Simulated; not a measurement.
Runs of the program on TiSeS. The structure is trigonal, space group P3m1 (No. 156). Conventional cell: a = 3.488 Å, b = 3.488 Å, c = 6.182 Å, α = 90.00°, β = 90.00°, γ = 120.00°. Around Se (site symmetry 3m) lie 3 Ti at 2.57 Å. Around Ti (site symmetry 3m) lie 3 S at 2.41 Å and 3 Se at 2.57 Å. S (site symmetry 3m) has 3 Ti at 2.41 Å as nearest neighbours. The cell comes from a database or a generator and needn't be the stable form of this composition.

```csv
task,level,potentials or basis,cutoff (eV),basis error allowed,pressure (GPa),V0 of scaled cells (Å³/atom),B0 (GPa),largest force (eV/Å)
band structure,r2SCAN,"all-electron LAPW, scalar-relativistic",245,0.002 eV/atom,(b),-,-,0.02
equation of state,PBEsol,"all-electron LAPW, scalar-relativistic",-,0.001 eV/atom,-,21.01,(a),-
equation of state,r2SCAN,"all-electron LAPW, scalar-relativistic",-,0.002 eV/atom,-,21.71,88,-
density of states,PBEsol,all-electron PAW datasets made for the crystal,320,-,(c),-,-,0.15
band structure,PBEsol,"all-electron LAPW, non-relativistic",245,0.002 eV/atom,-2.5,-,-,0.19
```

Alike in all rows: no spin polarisation; cell as given; k mesh 9 × 9 × 5; smearing fermi-dirac 0.05 eV.

Question: Fill in the values left out.

Answer: (a) 90; (b) 0.0; (c) -2.8.

Caveats: this functional lacks dispersion, which binds the layers, so the pressure and a relaxed spacing across them are unreliable (some runs); the cell was scaled at fixed shape and fractional positions, which overstates the stiffness of a crystal with free parameters, most of all of layers and chains (some runs); the program warned that the printed levels may be off, so bands, gaps and densities of states are rough (some runs); relativity is left out, which matters for the heavier elements (some runs).

Not every run made on this cell is shown here.

Timing: 5 timed runs behind this (inputs of 3 atoms) took 16 s to 2.2 min of wall time each (median 38 s), on 2 threads of various AMD EPYC and Arm Neoverse processors. For example: r2SCAN band structure, 24 s; PBEsol band structure, 38 s; PBEsol equation of state, 47 s; r2SCAN equation of state, 2.2 min. The times give a sense of scale, and aren't a controlled comparison. The hosts were shared, so the times are rough. The program was a development build.
